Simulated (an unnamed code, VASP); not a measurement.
# Ta (monovacancy in Ta) in two plane-wave programs

Wanted: the spread between two codes on one cell, functional and k mesh. Of the first pair: The structure shown is the start of the unnamed-code relaxation below; VASP solves that cell, so the two are compared at the walk's first step.

Method: plane waves, with VASP 6.6.1 beside it; PBE, in the unnamed code.

### Step 1. Starting point

The cell holds 31 atoms: 31 Ta. Its edges and angles: a = 9.392 Å, b = 9.392 Å, c = 9.392 Å, α = 60.0°, β = 60.0°, γ = 60.0°. It derives from Ta (Ta (Im-3m)). Nearest the centre at fractional (0.500, 0.500, 0.500): Ta14 at 2.88 Å, Ta22 at 2.88 Å, Ta26 at 2.88 Å, Ta4 at 2.88 Å, Ta20 at 2.88 Å, Ta29 at 2.88 Å, Ta12 at 2.88 Å, Ta8 at 2.88 Å.

### Step 2. The unnamed code: relaxation, PBE

The unnamed code runs on its default PAW (the set named soft_2) files.

The two programs are compared at the cell with which this relaxation starts, whose forces are those of its first step.

Input file input.yaml:

```yaml
relax:
  f_tol: 0.02
  max_steps: 80
  escape_saddle: false
crystal:
  lattice:
    - [0.0, 6.64119614, 6.64119614]
    - [6.64119614, 0.0, 6.64119614]
    - [6.64119614, 6.64119614, 0.0]
  atoms:
    - { symbol: Ta, position: [0.0, 0.0, 0.0] }
    - { symbol: Ta, position: [0.125, 0.125, 0.125] }
    - { symbol: Ta, position: [0.25, 0.25, 0.25] }
    - { symbol: Ta, position: [0.375, 0.375, 0.375] }
    - { symbol: Ta, position: [0.0, 0.0, 0.5] }
    - { symbol: Ta, position: [0.125, 0.125, 0.625] }
    - { symbol: Ta, position: [0.25, 0.25, 0.75] }
    - { symbol: Ta, position: [0.375, 0.375, 0.875] }
    - { symbol: Ta, position: [0.0, 0.5, 0.0] }
    - { symbol: Ta, position: [0.125, 0.625, 0.125] }
    - { symbol: Ta, position: [0.25, 0.75, 0.25] }
    - { symbol: Ta, position: [0.375, 0.875, 0.375] }
    - { symbol: Ta, position: [0.0, 0.5, 0.5] }
    - { symbol: Ta, position: [0.125, 0.625, 0.625] }
    - { symbol: Ta, position: [0.25, 0.75, 0.75] }
    - { symbol: Ta, position: [0.375, 0.875, 0.875] }
    - { symbol: Ta, position: [0.5, 0.0, 0.0] }
    - { symbol: Ta, position: [0.625, 0.125, 0.125] }
    - { symbol: Ta, position: [0.75, 0.25, 0.25] }
    - { symbol: Ta, position: [0.875, 0.375, 0.375] }
    - { symbol: Ta, position: [0.5, 0.0, 0.5] }
    - { symbol: Ta, position: [0.625, 0.125, 0.625] }
    - { symbol: Ta, position: [0.75, 0.25, 0.75] }
    - { symbol: Ta, position: [0.875, 0.375, 0.875] }
    - { symbol: Ta, position: [0.5, 0.5, 0.0] }
    - { symbol: Ta, position: [0.625, 0.625, 0.125] }
    - { symbol: Ta, position: [0.75, 0.75, 0.25] }
    - { symbol: Ta, position: [0.875, 0.875, 0.375] }
    - { symbol: Ta, position: [0.625, 0.625, 0.625] }
    - { symbol: Ta, position: [0.75, 0.75, 0.75] }
    - { symbol: Ta, position: [0.875, 0.875, 0.875] }
basis:
  ecutwfc: 420
  xc_grid: 2
hamiltonian:
  xc: pbe
kpoints:
  mp_grid: { grid: [4, 4, 4] }
scf:
  occupations: { method: methfessel_paxton, width: 0.1 }
  max_iter: 120
output:
  forces: true
checkpoint:
  write: "../relax.run"
  compress: false
  write_wavefunctions: true
  write_every: 100000
```

Started as:

```sh
dft run input.yaml --threads 4 --pin off --max-ram 14131MiB --backend cpu --events-out ev --progress --plain --runs-dir out
```

Numbers of over 12 decimals in the logs are rounded to 6 here.

What it wrote:

```text
Engine: dft, aarch64-unknown-linux-gnu
Pseudopotentials: kind: paw
Pseudopotential: Ta, paw, valence charge 13, recommended cutoff 420 eV (normal), Ta.paw
Functional definition: PBE
  parameter kappa = 0.804
  parameter beta = 0.066725
  exchange = pbe_x(kappa = kappa, mu = beta*pi^2/3)
  correlation = pbe_c(beta = beta)
Crystal: 31 atoms, lattice volume = 585.826 Å³
Basis set: ecut = 420 eV, 11575 PW (Γ), exchange–correlation on 128×128×128 points (8 copies of the dense FFT grid, shifted against one another)
Bands: 242, of which v1, the nominal top of the filled ones, is band 202 counted from 1 (201 counted from 0)
Symmetry: 48 space group operations
Space group: Fm-3m (ITA 225), of the structure as read, at distance tolerance 8.4e-5 Å
k-points: 8 of 64
Non-local potential: Ta, projectors of the file, l = 0: 3, l = 1: 2, l = 2: 2, l = 3: 1
PAW form: soft (Blöchl's): semilocal exchange-correlation on the pseudo side does not see the compensation charge
PAW one-centre angular grid: Ta, 590 points (default); XC on 64 Gauss nodes
Initial density: superposition of atomic densities (neutral atoms: chi_scale 0, normalization atom), corrected by the library's trained network
Initial wavefunctions: pseudopotential atomic-orbital guess
Functional: x = pbe(κ = 0.804, μ = 0.219515), c = pbe(β = 0.066725)
SCF iter   1: F=—  HF=-307896.305586 eV  |F-HF|=—  |Δ(HF+E_count)|=         —  Δρ=4.90e-3  dr2=5.24e-1  ethr=1.77e-3  ⟨swp⟩=5.9  Hψ=7839  notcnv=0  defer=4
preconditioner: auto → Kerker (q_TF=auto, 2.563 Å⁻¹)  [metal: Δε(μ)=0.019 eV  Ē_g=3.940 eV  σ=0.100 eV  W_gap=0.16  n_scr=168 (ndim 8)  ℏωp=19.1 eV  f_vac=0.001  D(μ)=45.13/eV (n_scr^D=530)]
SCF iter   2: F=—  HF=-307896.259989 eV  |F-HF|=—  |Δ(HF+E_count)|=   4.56e-2  S|Δr|=    0.00e0  Δρ=2.47e-3  dr2=1.34e-1  ethr=1.30e-4  ⟨swp⟩=1.6  Hψ=2256  notcnv=0  defer=18
SCF iter   3: F=—  HF=-307896.247006 eV  |F-HF|=—  |Δ(HF+E_count)|=   1.30e-2  S|Δr|=    0.00e0  Δρ=4.48e-4  dr2=1.87e-3  ethr=3.33e-5  ⟨swp⟩=2.0  Hψ=2224  notcnv=0  defer=18
SCF iter   4: F=—  HF=-307896.247843 eV  |F-HF|=—  |Δ(HF+E_count)|=   8.37e-4  S|Δr|=    0.00e0  Δρ=1.83e-4  dr2=5.57e-4  ethr=4.65e-7  ⟨swp⟩=2.1  Hψ=2350  notcnv=0  defer=18
SCF iter   5: F=—  HF=-307896.247788 eV  |F-HF|=—  |Δ(HF+E_count)|=   5.57e-5  S|Δr|=    0.00e0  Δρ=6.49e-5  dr2=7.55e-5  ethr=1.38e-7  ⟨swp⟩=2.0  Hψ=2219  notcnv=0  defer=18
SCF iter   6: F=-307896.247790 eV  HF=-307896.247789 eV  |F-HF|=1.73e-7  |Δ(HF+E_count)|=   1.84e-6  S|Δr|=    0.00e0  Δρ=2.06e-5  dr2=4.58e-6  ethr=2.48e-9  ⟨swp⟩=3.1  Hψ=6594  notcnv=0
SCF 1 converged in 6 iterations: F = -307896.247790 eV  dr2 = 4.58e-6
  greatest PAW one-centre occupation: 1.000 electrons in one spin orbital (limit 2), on the Ta atom at site 26 (counted from 0), in its partial waves of l = 0
relax step   1: F+E_penalty+E_count = -307896.24778958 eV  Δ(F+E_penalty+E_count) = +0.000e0 eV  max|allowed force component| = 5.485e-1 eV/Å  Δτ_max = 0.0000 Å  (6 SCF iters, dr2 threshold 1.00e-5 eV, accepted)
Initial density: handed on by an earlier stage of this run
Initial wavefunctions: those handed on with the density
iter 1 solved again at ethr=1.36e-3 eV; its pass at ethr=3.10e-3 eV (dr2=5.49e0 eV) is discarded
SCF iter   1: F=—  HF=-307897.071511 eV  |F-HF|=—  |Δ(HF+E_count)|=         —  Δρ=1.94e-2  dr2=5.47e0  ethr=1.36e-3  ⟨swp⟩=1.0  Hψ=8021  notcnv=0  defer=134
preconditioner: auto → Kerker (q_TF=auto, 2.563 Å⁻¹)  [metal: Δε(μ)=0.008 eV  Ē_g=3.915 eV  σ=0.100 eV  W_gap=0.07  n_scr=168 (ndim 8)  ℏωp=19.1 eV  f_vac=0.000  D(μ)=38.04/eV (n_scr^D=410)]
SCF iter   2: F=—  HF=-307896.563159 eV  |F-HF|=—  |Δ(HF+E_count)|=   5.08e-1  S|Δr|=    0.00e0  Δρ=7.82e-3  dr2=2.58e-1  ethr=1.36e-3  ⟨swp⟩=3.0  Hψ=2400  notcnv=0  defer=134
SCF iter   3: F=—  HF=-307896.550533 eV  |F-HF|=—  |Δ(HF+E_count)|=   1.26e-2  S|Δr|=    0.00e0  Δρ=4.39e-3  dr2=8.20e-2  ethr=6.39e-5  ⟨swp⟩=1.1  Hψ=1738  notcnv=0  defer=140
SCF iter   4: F=—  HF=-307896.546401 eV  |F-HF|=—  |Δ(HF+E_count)|=   4.13e-3  S|Δr|=    0.00e0  Δρ=4.85e-4  dr2=1.65e-3  ethr=2.03e-5  ⟨swp⟩=2.0  Hψ=2308  notcnv=0  defer=140
SCF iter   5: F=—  HF=-307896.547257 eV  |F-HF|=—  |Δ(HF+E_count)|=   8.56e-4  S|Δr|=    0.00e0  Δρ=9.27e-5  dr2=1.47e-4  ethr=4.10e-7  ⟨swp⟩=2.0  Hψ=3011  notcnv=0  defer=199
SCF iter   6: F=-307896.547247 eV  HF=-307896.547252 eV  |F-HF|=5.43e-6  |Δ(HF+E_count)|=   4.73e-6  S|Δr|=    0.00e0  Δρ=2.75e-5  dr2=1.12e-5  ethr=4.67e-9  ⟨swp⟩=3.0  Hψ=6696  notcnv=0
SCF 2 converged in 6 iterations: F = -307896.547247 eV  dr2 = 1.12e-5
  greatest PAW one-centre occupation: 1.000 electrons in one spin orbital (limit 2), on the Ta atom at site 27 (counted from 0), in its partial waves of l = 0
[...]
k-point 2: bands = [... 198 lower, 17.5919, 17.6005, 17.6005, 17.6200, 17.7144, 17.7876, 17.7876, 17.8714, ... 36 higher]
  k-point 7: bands = [... 198 lower, 17.5508, 17.5892, 17.6395, 17.6395, 17.6433, 17.6841, 17.7016, 17.8019, ... 36 higher]
--- Relaxed structure (5 steps of the walk, 5 accepted, 0 SCFs on fresh bases) ---
  F+E_penalty+E_count = -307896.88873109 eV   max|allowed force component| = 1.545e-2 eV/Å
  atoms:
    - { symbol: Ta, position: [1.0790566136619018e-18, 4.555314645278435e-19, -7.830928182114421e-19] }
    - { symbol: Ta, position: [0.127442, 0.127442, 0.127442] }
    - { symbol: Ta, position: [0.25, 0.25, 0.25] }
    - { symbol: Ta, position: [0.381626, 0.381626, 0.381626] }
    - { symbol: Ta, position: [7.672940390948716e-19, 7.672940390948716e-19, 0.5] }
    - { symbol: Ta, position: [0.127442, 0.127442, 0.617675] }
    - { symbol: Ta, position: [0.242395, 0.242395, 0.757605] }
    - { symbol: Ta, position: [0.381626, 0.381626, 0.855121] }
    - { symbol: Ta, position: [0.0, 0.5, 0.0] }
    - { symbol: Ta, position: [0.127442, 0.617675, 0.127442] }
    - { symbol: Ta, position: [0.242395, 0.757605, 0.242395] }
    - { symbol: Ta, position: [0.381626, 0.855121, 0.381626] }
    - { symbol: Ta, position: [0.0, 0.5, 0.5] }
    - { symbol: Ta, position: [0.144879, 0.618374, 0.618374] }
    - { symbol: Ta, position: [0.242395, 0.757605, 0.757605] }
    - { symbol: Ta, position: [0.382325, 0.872558, 0.872558] }
    - { symbol: Ta, position: [0.5, 0.0, 0.0] }
    - { symbol: Ta, position: [0.617675, 0.127442, 0.127442] }
    - { symbol: Ta, position: [0.757605, 0.242395, 0.242395] }
    - { symbol: Ta, position: [0.855121, 0.381626, 0.381626] }
    - { symbol: Ta, position: [0.5, 0.0, 0.5] }
    - { symbol: Ta, position: [0.618374, 0.144879, 0.618374] }
    - { symbol: Ta, position: [0.757605, 0.242395, 0.757605] }
    - { symbol: Ta, position: [0.872558, 0.382325, 0.872558] }
    - { symbol: Ta, position: [0.5, 0.5, 0.0] }
    - { symbol: Ta, position: [0.618374, 0.618374, 0.144879] }
    - { symbol: Ta, position: [0.757605, 0.757605, 0.242395] }
    - { symbol: Ta, position: [0.872558, 0.872558, 0.382325] }
    - { symbol: Ta, position: [0.618374, 0.618374, 0.618374] }
    - { symbol: Ta, position: [0.750000, 0.750000, 0.750000] }
    - { symbol: Ta, position: [0.872558, 0.872558, 0.872558] }
```

Elapsed: 80 s, on 4 threads of Arm Neoverse V2, shared host; peak memory 3.2 GiB.

Reading the cycles: dr2 is the Hartree energy of the density residual (eV), the measure of convergence; HF is the Harris–Foulkes estimate of the energy, which meets the free energy F at convergence.

### Step 3. VASP: single point, PBE, start cell, pair 1

The same cell, functional, mesh and smearing now go to VASP, with its own data sets.

Lines of VASP's logs that name or quote its potential files are left out.

Input file INCAR:

```
SYSTEM = Ta
PREC = Accurate
ENCUT = 400
EDIFF = 1E-06
NELM = 120
ISMEAR = 1
SIGMA = 0.1
LREAL = Auto
ALGO = Normal
GGA = PE
NBANDS = 200
LASPH = .TRUE.
LORBIT = 11
LWAVE = .FALSE.
LCHARG = .FALSE.
ISIF = 2
GGA_COMPAT = .FALSE.
KPAR = 4
```

Input file POSCAR:

```
Ta
1.0
    0.0000000000      6.6411961435      6.6411961435
    6.6411961435      0.0000000000      6.6411961435
    6.6411961435      6.6411961435      0.0000000000
Ta
31
Direct
    0.0000000000      0.0000000000      0.0000000000
    0.1250000027      0.1250000027      0.1250000027
    0.2500000000      0.2500000000      0.2500000000
    0.3750000027      0.3750000027      0.3750000027
    0.0000000000      0.0000000000      0.5000000000
    0.1250000027      0.1250000027      0.6249999919
    0.2500000054      0.2500000054      0.7499999946
    0.3750000027      0.3750000027      0.8749999919
    0.0000000000      0.5000000000      0.0000000000
    0.1250000027      0.6249999919      0.1250000027
    0.2500000054      0.7499999946      0.2500000054
    0.3750000027      0.8749999919      0.3750000027
    0.0000000000      0.5000000000      0.5000000000
    0.1250000081      0.6249999973      0.6249999973
    0.2500000054      0.7499999946      0.7499999946
    0.3750000081      0.8749999973      0.8749999973
    0.5000000000      0.0000000000      0.0000000000
    0.6249999919      0.1250000027      0.1250000027
    0.7499999946      0.2500000054      0.2500000054
    0.8749999919      0.3750000027      0.3750000027
    0.5000000000      0.0000000000      0.5000000000
    0.6249999973      0.1250000081      0.6249999973
    0.7499999946      0.2500000054      0.7499999946
    0.8749999973      0.3750000081      0.8749999973
    0.5000000000      0.5000000000      0.0000000000
    0.6249999973      0.6249999973      0.1250000081
    0.7499999946      0.7499999946      0.2500000054
    0.8749999973      0.8749999973      0.3750000081
    0.6249999973      0.6249999973      0.6249999973
    0.7500000000      0.7500000000      0.7500000000
    0.8749999973      0.8749999973      0.8749999973
```

Input file KPOINTS:

```
Automatic mesh
0
Gamma
4 4 4
0 0 0
```

Potentials, in the order of the species: Ta_pv (PBE family, release 64).

Started as:

```sh
mpirun -np 4 vasp_std
```

What it wrote:

```text
[banner, memory and clock lines left out]
running    4 mpi-ranks, on    1 nodes
[...]
LDA part: xc-table for (Slater+PW92), standard interpolation
 POSCAR, INCAR and KPOINTS ok, starting setup
[...]
entering main loop
       N       E                     dE             d eps       ncg     rms          rms(c)
DAV:   1     0.343102207435E+04    0.34310E+04   -0.16256E+05  3248   0.147E+03
DAV:   2    -0.155524525193E+03   -0.35865E+04   -0.34905E+04  3352   0.487E+02
DAV:   3    -0.368041523118E+03   -0.21252E+03   -0.19849E+03  4048   0.989E+01
DAV:   4    -0.378105990606E+03   -0.10064E+02   -0.95281E+01  3784   0.168E+01
[...]
DAV:  17    -0.362681404240E+03    0.37797E-05   -0.49097E-06  2992   0.882E-03    0.307E-03
DAV:  18    -0.362681403224E+03    0.10160E-05   -0.97389E-07  2064   0.338E-03    0.104E-03
DAV:  19    -0.362681403032E+03    0.19150E-06   -0.19077E-07  1864   0.140E-03
   1 F= -.36268140E+03 E0= -.36268052E+03  d E =-.265220E-02
```

From OUTCAR (step 3):

```text
  Total       -6.2189023     -6.2189023     -6.2189023      0.0000000     -0.0000000     -0.0000000
  in kB      -17.0080844    -17.0080844    -17.0080844      0.0000000     -0.0000000     -0.0000000
  external PRESSURE =     -17.0080844 kB  Pullay stress =       0.0000000 kB

 POSITION                                       TOTAL-FORCE (eV/Angst)
 -----------------------------------------------------------------------------------
      0.00000      0.00000      0.00000         0.000000     -0.000000     -0.000000
      1.66030      1.66030      1.66030         0.128463      0.128463      0.128463
      3.32060      3.32060      3.32060         0.000000     -0.000000     -0.000000
      4.98090      4.98090      4.98090         0.204149      0.204149      0.204149
      3.32060      3.32060      0.00000         0.000000     -0.000000     -0.000000
      4.98090      4.98090      1.66030        -0.128463     -0.128463      0.128463
      6.64120      6.64120      3.32060         0.000000     -0.000000     -0.543627
      8.30150      8.30150      4.98090        -0.204149     -0.204149      0.204149
      3.32060      0.00000      3.32060         0.000000     -0.000000     -0.000000
      4.98090      1.66030      4.98090        -0.128463      0.128463     -0.128463
      6.64120      3.32060      6.64120         0.000000     -0.543627     -0.000000
      8.30150      4.98090      8.30150        -0.204149      0.204149     -0.204149
      6.64120      3.32060      3.32060         0.000000     -0.000000     -0.000000
      8.30150      4.98090      4.98090        -0.204149      0.204149      0.204149
[...]
-----------------------------------------------------------------------------------
    total drift:                                0.000000      0.000000      0.000000

  FREE ENERGIE OF THE ION-ELECTRON SYSTEM (eV)
  ---------------------------------------------------
  free  energy   TOTEN  =      -362.6814030321 eV

  energy  without entropy=     -362.6787508316  energy(sigma->0) =     -362.68051897

[... 3 further parts left out ...]
[key lines of the parts left out:]
E-fermi :   5.1122
```

The run ends at a pressure of -1.70 GPa, with forces up to 0.54 eV/Å.

### Step 4. Differences

Known differences besides the potentials themselves: the data sets hold 403 valence electrons in the unnamed code (on its default PAW (the set named soft_2) files) and 341 in VASP; the cutoff is 420 eV in the unnamed code and 400 eV in VASP (PREC = Accurate, projectors in real space). Total energies have different zeros and are not compared.

Forces on 7 of the 31 atoms, those with the largest forces and the largest differences (eV/Å; atoms numbered as in POSCAR):

| atom | unnamed code x, y, z | VASP x, y, z |
| --- | --- | --- |
| Ta7 | 0.000, 0.000, -0.549 | 0.000, 0.000, -0.544 |
| Ta11 | 0.000, -0.549, 0.000 | 0.000, -0.544, 0.000 |
| Ta12 | -0.204, 0.204, -0.204 | -0.204, 0.204, -0.204 |
| Ta15 | 0.549, 0.000, 0.000 | 0.544, 0.000, 0.000 |
| Ta19 | -0.549, 0.000, 0.000 | -0.544, 0.000, 0.000 |
| Ta23 | 0.000, 0.549, 0.000 | 0.000, 0.544, 0.000 |
| Ta27 | 0.000, 0.000, 0.549 | 0.000, 0.000, 0.544 |

The forces differ by 1.3 meV/Å r.m.s., which is 0.7 % of the r.m.s. force of 0.185 eV/Å (both taken over all components).

### Step 5. The unnamed code: relaxation, PBE

This run makes the geometry at which the two programs are then compared.

The structure compared here is the end of the unnamed-code relaxation.

This is the run of step 2 again, met here at its other cell.

(Continued in part 2 of 2.)

[Lines on the potential files, build, host, timing and source positions are cut from VASP's logs without a mark.]

[Logs are printed without paths, hosts, clocks, repeated set-up lines and the standing remarks that a program may print on its own settings, such as how far it seeks lower states.]

[Hosts, paths, dates, database ids (printed as entryN), source tags and the programs' standing remarks are cut or masked in the printed files.]

[VASP runs that did not converge can be left out without a line of their own.]
